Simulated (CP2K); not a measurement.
# Mo2C (P-3m1) in CP2K: reference runs

How does Mo2C come out in PBEsol? The cell is run as given and disturbed.

Program: CP2K 2026.2. These are calculated values, not measurements. Logs are shortened: lines on timing, memory, paths and dates and some standing lists are left out, and cuts for length are marked.

## (1) The crystal as given

Symmetry: P-3m1, No. 164, trigonal system. The conventional cell has a = 3.056 Å, b = 3.056 Å, c = 4.639 Å, α = 90.00°, β = 90.00°, γ = 120.00°. Mo (site symmetry 3m) has 3 C at 2.11 Å as nearest neighbours. Around C (site symmetry -3m) lie 6 Mo at 2.11 Å.

The cell comes from a database or a generator and needn't be the stable form of this composition.

## (2) Single point, PBEsol

Input file mo2c_scf.inp:

```
&GLOBAL
  PROJECT mo2c_scf
  RUN_TYPE ENERGY_FORCE
  PRINT_LEVEL LOW
&END GLOBAL
&FORCE_EVAL
  METHOD QS
  STRESS_TENSOR ANALYTICAL
  &DFT
    BASIS_SET_FILE_NAME BASIS_MOLOPT_UZH
    POTENTIAL_FILE_NAME POTENTIAL_UZH
    &MGRID
      CUTOFF 450
      REL_CUTOFF 60
      NGRIDS 5
    &END MGRID
    &QS
      METHOD GPW
      EPS_DEFAULT 1.0E-10
    &END QS
    &KPOINTS
      SCHEME MONKHORST-PACK 10 10 6
      GAMMA_CENTERED T
      SYMMETRY T
      SYMMETRY_BACKEND SPGLIB
    &END KPOINTS
    &SCF
      SCF_GUESS ATOMIC
      EPS_SCF 1.0E-6
      MAX_SCF 100
      ADDED_MOS 18
      CHOLESKY OFF
      EPS_EIGVAL 1.0E-7
      &DIAGONALIZATION ON
        ALGORITHM STANDARD
      &END DIAGONALIZATION
      &MIXING ON
        METHOD BROYDEN_MIXING
        ALPHA 0.4
        BETA 1.5
        NBUFFER 8
      &END MIXING
      &SMEAR ON
        METHOD FERMI_DIRAC
        ELECTRONIC_TEMPERATURE [K] 580.226
      &END SMEAR
    &END SCF
    &XC
      &XC_FUNCTIONAL
        &GGA_X_PBE_SOL
        &END GGA_X_PBE_SOL
        &GGA_C_PBE_SOL
        &END GGA_C_PBE_SOL
      &END XC_FUNCTIONAL
    &END XC
    &PRINT
      &KPOINTS ON
      &END KPOINTS
      &MULLIKEN ON
      &END MULLIKEN
      &MO ON
        ENERGIES T
        OCCUPATION_NUMBERS T
        &EACH
          QS_SCF 0
        &END EACH
        ADD_LAST NUMERIC
      &END MO
      &LOWDIN ON
      &END LOWDIN
      &HIRSHFELD ON
        SHAPE_FUNCTION DENSITY
      &END HIRSHFELD
      &E_DENSITY_CUBE ON
        STRIDE 1
      &END E_DENSITY_CUBE
      &V_HARTREE_CUBE ON
        STRIDE 1
      &END V_HARTREE_CUBE
      &ELF_CUBE ON
        STRIDE 1
      &END ELF_CUBE
    &END PRINT
  &END DFT
  &SUBSYS
    &CELL
      ABC 3.0560497016 3.0560497016 4.6389568500
      ALPHA_BETA_GAMMA 90.0000000000 90.0000000000 120.0000000001
      PERIODIC XYZ
    &END CELL
    &COORD
      Mo  1.5280248510 0.8822055588 3.4802918807
      Mo  -0.0000000002 1.7644111180 1.1586649693
      C   0.0000000000 0.0000000000 2.3194784250
    &END COORD
    &KIND Mo
      BASIS_SET TZVP-MOLOPT-PBE-GTH-q14
      POTENTIAL GTH-PBE-q14
    &END KIND
    &KIND C
      BASIS_SET TZVP-MOLOPT-PBE-GTH-q4
      POTENTIAL GTH-PBE-q4
    &END KIND
    &PRINT
      &ATOMIC_COORDINATES ON
      &END ATOMIC_COORDINATES
      &CELL ON
      &END CELL
      &SYMMETRY ON
      &END SYMMETRY
    &END PRINT
  &END SUBSYS
  &PRINT
    &FORCES ON
    &END FORCES
    &STRESS_TENSOR ON
    &END STRESS_TENSOR
  &END PRINT
&END FORCE_EVAL
```

Potentials or basis: POTENTIAL_UZH Mo GTH-PBE-q14, C GTH-PBE-q4; TZVP-MOLOPT-PBE-GTH basis.

Started as:

```
> OMP_NUM_THREADS=1 cp2k.psmp -i mo2c_scf.inp -o mo2c_scf.out
```

mo2c_scf.out:

```text

 CP2K| version string:                                       CP2K version 2026.2
 CP2K| Input file name                                              mo2c_scf.inp

 GLOBAL| Force Environment number                                              1
 GLOBAL| Basis set file name                                    BASIS_MOLOPT_UZH
 GLOBAL| Potential file name                                       POTENTIAL_UZH
 GLOBAL| MM Potential file name                                     MM_POTENTIAL
 GLOBAL| Coordinate file name                                      __STD_INPUT__
 GLOBAL| Method name                                                        CP2K
 GLOBAL| Project name                                                   mo2c_scf
 GLOBAL| Run type                                                   ENERGY_FORCE
 GLOBAL| FFT library                                                       FFTW3
[... 8 lines left out ...]
 GLOBAL| CPU model name                                                  UNKNOWN

 CELL| Volume [angstrom^3]:                                            37.520774
 CELL| Vector a [angstrom]:       3.056     0.000     0.000   |a| =     3.056050
 CELL| Vector b [angstrom]:      -1.528     2.647     0.000   |b| =     3.056050
 CELL| Vector c [angstrom]:       0.000     0.000     4.639   |c| =     4.638957
 CELL| Angle (b,c), alpha [degree]:                                    90.000000
 CELL| Angle (a,c), beta  [degree]:                                    90.000000
 CELL| Angle (a,b), gamma [degree]:                                   120.000000
 CELL| Numerically orthorhombic:                                              NO
 CELL| Periodicity                                                           XYZ

 CELL_REF| Volume [angstrom^3]:                                        37.520774
 CELL_REF| Vector a [angstrom     3.056     0.000     0.000   |a| =     3.056050
 CELL_REF| Vector b [angstrom    -1.528     2.647     0.000   |b| =     3.056050
 CELL_REF| Vector c [angstrom     0.000     0.000     4.639   |c| =     4.638957
 CELL_REF| Angle (b,c), alpha [degree]:                                90.000000
 CELL_REF| Angle (a,c), beta  [degree]:                                90.000000
 CELL_REF| Angle (a,b), gamma [degree]:                               120.000000
 CELL_REF| Numerically orthorhombic:                                          NO
 CELL_REF| Periodicity                                                       XYZ
[... 10 lines left out ...]

  Total number of            - Atomic kinds:                                   2
                             - Atoms:                                          3
                             - Shell sets:                                     3
                             - Shells:                                        29
                             - Primitive Cartesian functions:                 17
                             - Cartesian basis functions:                    100
                             - Spherical basis functions:                     87

  Maximum angular momentum of- Orbital basis functions:                        3
                             - Local part of the GTH pseudopotential:          2
                             - Non-local part of the GTH pseudopotential:      4

 MODULE QUICKSTEP: ATOMIC COORDINATES IN ANGSTROM

   Atom Kind Element         X             Y             Z       Z(eff)     Mass
      1    1 Mo   42      1.528025      0.882206      3.480292  14.0000  95.9600
      2    1 Mo   42     -0.000000      1.764411      1.158665  14.0000  95.9600
      3    2 C     6      0.000000      0.000000      2.319478   4.0000  12.0107

 Crystal Symmetry Information
       International Symbol:                                               P-3m1
       Point Group Symbol:                                                   -3m
       Schoenflies Symbol:                                                 D3d^3
       Number of Symmetry Operations:                                         12

 SCF PARAMETERS         Density guess:                                    ATOMIC
                        --------------------------------------------------------
                        max_scf:                                             100
[... 7 lines left out ...]
                        --------------------------------------------------------
                        level_shift [a.u.]:                             0.000000
                        added MOs                                        18    0
                        --------------------------------------------------------
                        Mixing method:                            BROYDEN_MIXING
                                                charge density mixing in g-space
                        --------------------------------------------------------
                        Smear method:                                FERMI_DIRAC
                        Electronic temperature [K]:                        580.2
                        Electronic temperature [a.u.]:                  1.84E-03
                        Accuracy threshold:                             1.00E-10
                        --------------------------------------------------------
[... 66 lines left out ...]

 SCF WAVEFUNCTION OPTIMIZATION

  Step     Update method      Time    Convergence         Total energy    Change
  ------------------------------------------------------------------------------
     1 NoMix/Diag. 0.40E+00    9.5     1.07862999      -142.0579460130 -1.42E+02
     2 Broy./Diag. 0.40E+00    8.7     0.26458520      -144.0377773704 -1.98E+00
     3 Broy./Diag. 0.40E+00    8.7     0.17511508      -142.6209292486  1.42E+00
     4 Broy./Diag. 0.40E+00    8.9     0.01914420      -141.4764323444  1.14E+00
     5 Broy./Diag. 0.40E+00    8.9     0.00605103      -141.2179608276  2.58E-01
     6 Broy./Diag. 0.40E+00    8.8     0.00288040      -141.1598748576  5.81E-02
     7 Broy./Diag. 0.40E+00    8.7     0.00049431      -141.1773780898 -1.75E-02
     8 Broy./Diag. 0.40E+00    8.5     0.00010296      -141.1777848407 -4.07E-04
     9 Broy./Diag. 0.40E+00    8.7     0.00002917      -141.1767166061  1.07E-03
    10 Broy./Diag. 0.40E+00    8.8     0.00001616      -141.1765014929  2.15E-04
    11 Broy./Diag. 0.40E+00    8.7     0.00006005      -141.1765601293 -5.86E-05
    12 Broy./Diag. 0.40E+00    8.6     0.00004957      -141.1765729176 -1.28E-05
    13 Broy./Diag. 0.40E+00    8.5     0.00001113      -141.1765737177 -8.00E-07
    14 Broy./Diag. 0.40E+00    8.6     0.00006386      -141.1765731663  5.51E-07
    15 Broy./Diag. 0.40E+00    8.5     0.00007145      -141.1765724346  7.32E-07
    16 Broy./Diag. 0.40E+00    8.5     0.00000388      -141.1765723992  3.54E-08
    17 Broy./Diag. 0.40E+00    8.5     0.00000869      -141.1765723427  5.65E-08
    18 Broy./Diag. 0.40E+00    8.7     0.00000139      -141.1765722540  8.87E-08
    19 Broy./Diag. 0.40E+00    8.5     0.00000045      -141.1765721936  6.04E-08

  *** SCF run converged in    19 steps ***

  Electronic density on regular grids:        -31.9999999994        0.0000000006
  Core density on regular grids:               31.9999999983       -0.0000000017
  Total charge density on r-space grids:       -0.0000000011
  Total charge density g-space grids:          -0.0000000011

  Overlap energy of the core charge distribution:               0.00000000003151
  Self energy of the core charge distribution:               -268.89768764589485
  Core Hamiltonian energy:                                     61.83325613340124
  Hartree energy:                                              83.18601557934009
  Exchange-correlation energy:                                -17.29757799324193
  Electronic entropic energy:                                  -0.00057826721167
  Fermi energy:                                                 0.60117108274010

  Total energy:                                              -141.17657219357602
  Total energy (extrapolated to T->0):                       -141.17628305997019

 MO| EIGENVALUES AND OCCUPATION NUMBERS FOR K POINT 1
 MO|
 MO|  Index      Eigenvalue [a.u.]        Eigenvalue [eV]             Occupation
 MO|      1              -1.648002             -44.844402               2.000000
 MO|      2              -1.647331             -44.826143               2.000000
 MO|      3              -0.719080             -19.567171               2.000000
 MO|      4              -0.715800             -19.477913               2.000000
 MO|      5              -0.708260             -19.272743               2.000000
 MO|      6              -0.702009             -19.102633               2.000000
[... 546 lines left out ...]
 MO|     33               1.437178              39.107608               0.000000
 MO|     34               1.503286              40.906483               0.000000
 MO| Sum:                                                              32.000000
 MO| E(Fermi):            0.601171 a.u.         16.358697 eV

 [... the levels of further k-points ...]

 The electron density is written in Cube    file format to the file:

 mo2c_scf-ELECTRON_DENSITY-1_0.cube

 !-----------------------------------------------------------------------------!
                     Mulliken Population Analysis

 #  Atom  Element  Kind  Atomic population                           Net charge
       1     Mo       1         14.096808                             -0.096808
       2     Mo       1         14.096818                             -0.096818
       3     C        2          3.806374                              0.193626
 # Total charge                             32.000000                 -0.000000

 !-----------------------------------------------------------------------------!

 !-----------------------------------------------------------------------------!
                           Hirshfeld Charges

  #Atom  Element  Kind  Ref Charge     Population                    Net charge
      1       Mo     1      14.000         13.827                         0.173
      2       Mo     1      14.000         13.827                         0.173
      3       C      2       4.000          4.347                        -0.347

  Total Charge                                                            0.000
 !-----------------------------------------------------------------------------!

 LOWDIN POPULATION ANALYSIS

 #  Atom  Element  Kind  Atomic population                           Net charge
       1     Mo       1         14.192889                             -0.192889
       2     Mo       1         14.192889                             -0.192889
       3     C        2          3.614222                              0.385778
 # Total charge                             32.000000                 -0.000000

               ----- ELF is computed on the real space grid -----

 ELF is written in Cube    file format to the file:

 mo2c_scf-ELF_S1-1_0.cube

 ENERGY| Total FORCE_EVAL ( QS ) energy [hartree]           -141.176572154641519

 FORCES| Atomic forces [hartree/bohr]
 FORCES|   Atom     x               y               z               |f|
 FORCES|      1 -8.65879208E-10  2.41675445E-09  2.29960724E-03   2.29960724E-03
 FORCES|      2  8.52574675E-10 -2.42232213E-09 -2.29961946E-03   2.29961946E-03
 FORCES|      3 -6.68365867E-11  4.71650204E-11  1.99301719E-05   1.99301719E-05
 FORCES| Sum    -8.01411200E-11  4.15973430E-11  1.99179518E-05
 FORCES| Total atomic force                                       1.99179518E-05

 STRESS| Analytical stress tensor [bar]
 STRESS|                        x                   y                   z
 STRESS|      x       -2.77976660577E+04   5.91704612328E-03   1.95615042912E-03
 STRESS|      y        5.91704612328E-03  -2.77976247837E+04   1.81971762695E-02
 STRESS|      z        1.95615042912E-03   1.81971762695E-02  -6.02589378979E+03
 STRESS| 1/3 Trace                                            -2.05403948771E+04
 STRESS| Determinant                                          -4.65626291237E+12

 STRESS| Eigenvectors and eigenvalues of the analytical stress tensor [bar]
 STRESS|                        1                   2                   3
 STRESS| Eigenvalues  -2.77976668892E+04  -2.77976239522E+04  -6.02589378978E+03
 STRESS|      x           0.990269678492      0.139161646512      0.000000089848
 STRESS|      y          -0.139161646512      0.990269678491      0.000000835817
 STRESS|      z           0.000000027340     -0.000000840187      1.000000000000
```

Run time: 3.4 min. Hardware: 1 thread of Arm Neoverse V1, shared host; peak memory 0.45 GiB.

Results:

* Free energy: -3841.6099 eV
* Pressure: -2.1 GPa
* Largest force: 0.118 eV/Å
* Band gap on the k mesh: none (metal or under the smearing width)
* Mulliken charges: Mo -0.10; C +0.19 e
* Hirshfeld charges: Mo +0.17; C -0.35 e

Forces in eV/Å, atoms in the order of the input:
```
Mo   0.000  0.000  0.118
Mo   0.000  0.000 -0.118
C    0.000  0.000  0.001
```

Levels at points of the mesh, in eV from the Fermi level:
```
           k point  band 12  band 13  band 14  band 15  band 16  band 17  band 18  band 19  band 20  band 21
(0.00, 0.00, 0.00)    -5.08    -2.42    -1.29    -1.25    -1.25    -1.06    -1.06     0.57     0.57     2.05
(0.00, 0.00, 0.50)    -5.38    -2.67    -2.10    -2.10    -2.00     0.77     0.77     1.37     1.37     3.72
(0.00, 0.50, 0.00)    -5.09    -4.88    -2.65    -1.23     1.19     2.05     2.57     2.64     2.92     3.26
(0.00, 0.50, 0.50)    -4.84    -3.68    -1.78    -1.43    -0.38     0.70     1.58     2.10     2.67     2.70
```

Caveat: Mulliken charges move with the basis; the potentials were made for another functional, which shifts forces and pressure; the basis of atomic orbitals isn't converged, which shifts pressures, moduli and gaps.

[end of part 1 of 2]
